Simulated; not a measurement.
Ta2O5:

```
Ta O
1.0
     3.84141    0.00000    0.00000
     0.00000    3.86272    0.00000
    -1.81894    0.00000    6.52896
Ta O
2 5
Direct
  0.35047 0.00000 0.20869
  0.64953 0.00000 0.79131
  0.50000 0.00000 0.50000
  0.81024 0.00000 0.12938
  0.18976 0.00000 0.87062
  0.33788 0.50000 0.20167
  0.66212 0.50000 0.79833
```

The cell comes from a database or a generator and needn't be the stable form of this composition.

| Quantity | Value |
| --- | --- |
| Program | unnamed code |
| Task | relaxation of cell and atoms |
| Functional | PBEsol |
| Potentials or basis | built-in PAW |
| Cutoff | 420 eV (not typed: the program's choice for these potentials) |
| k mesh | 7 × 7 × 4 |
| Occupations | fermi-dirac, width 0.05 eV |
| Spin | no spin polarisation |
| Hubbard terms | Ta d U = 8 eV |

At the start: volume 13.84 Å³/atom.

How do energy, volume and symmetry change on relaxing?

It ends after 9 steps and the volume is 14.06 Å³/atom (+1.6 %); space group Cmmm (No. 65, to 0.05 Å).

Step by step:
| step | energy change (eV) | largest force (eV/Å) | volume (Å³) |
| --- | --- | --- | --- |
| 1 | 0.0000 | 0.2653 | 96.88 |
| 2 | -0.0166 | 0.1520 | 98.41 |
| 3 | -0.0199 | 0.0684 | 98.40 |
| 4 | -0.0209 | 0.0932 | 98.34 |
| 5 | -0.0215 | 0.0441 | 98.31 |
| 6 | -0.0216 | 0.0021 | 98.33 |
| 7 | -0.0287 | 0.0023 | 98.33 |
| 8 | -0.0285 | 0.0005 | 98.39 |
| 9 | -0.0287 | 0.0005 | 98.39 |

Final structure:
```
Ta O
1.0
     3.88990    0.00000   -0.02810
     0.00000    3.87209    0.00000
    -1.88966    0.00000    6.54575
Ta O
2 5
Direct
  0.35312 0.00000 0.20693
  0.64688 0.00000 0.79307
  0.50000 0.00000 0.50000
  0.81321 0.00000 0.12703
  0.18679 0.00000 0.87297
  0.34966 0.50000 0.20089
  0.65034 0.50000 0.79911
```

Caveat: the plane-wave basis is chosen anew once the cell has moved, so the energies of steps on either side of that aren't comparable; the pressure holds a Pulay correction of +0.6 GPa for the finite cutoff; the PAW data sets come from PBE, with cores solved anew for the run's functional, which leaves a small shift of forces and pressure.

The PBEsol+U cell relaxation behind this (7 atoms in its input) took 38 s on 4 threads of Arm Neoverse V1, with a peak memory of 0.64 GiB. Command: `dft run input.yaml --threads 4 --pin off --max-ram 11264MiB --backend cpu --events-out ev --progress --plain --runs-dir out`. The host was shared with other jobs. The program was a development build.
